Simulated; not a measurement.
## All-electron card of B2W

```
B W
1.0
     3.02239    0.00000    0.00000
    -1.51119    2.61746    0.00000
     0.00000    0.00000    3.38203
B W
2 1
Direct
  0.33333 0.66667 0.50000
  0.66667 0.33333 0.50000
  0.00000 0.00000 0.00000
```

Atoms are numbered in the order listed.

Structure from Materials Project entry mp-10144 (possibly hypothetical), not relaxed further.

No spin–orbit coupling, which matters for the heavy atoms here.

Methods: DFT, PBE, all-electron LAPW, scalar-relativistic; DFT, PBE, PAW with the program's default frozen-core files, scalar-relativistic.

For LAPW: a Γ-centred 13×13×10 k mesh, Fermi–Dirac smearing of 0.05 eV, basis error target 1 meV/atom, no spin polarisation. PAW takes a cutoff of 420 eV at this cell. The runs share mesh, smearing and spin set-up. Values come from LAPW unless marked.

```
Pressure at this cell                                                                                                  : -1.90 GPa
Band gap                                                                                                               : none: bands cross the Fermi level, a metal
Stress xx, yy, zz (compression positive)                                                                               : -1.97, -1.97, -1.78 GPa
Density of states at the Fermi level (0.2 eV bin)                                                                      : 1.36 states/eV per cell
Löwdin charges (with 0.06 e of the cell spilling out of the atomic basis, so their sizes and signs hang on that basis) : B1 -0.37, W3 0.80 e
Bader charges (from the PAW run)                                                                                       : B1 -0.54, W3 +1.09 e
Volume per atom                                                                                                        : 8.92 Å³
```

Cost: of two timed runs behind this (inputs of 3 atoms), the shorter took 26 s of wall time and the longer 41 s, on one thread (processor not recorded). Launch command: `dft run input.yaml --threads 1 --pin off --max-ram 3072MiB --backend cpu --events-out ev --progress --plain --runs-dir out`. The program was a development build.
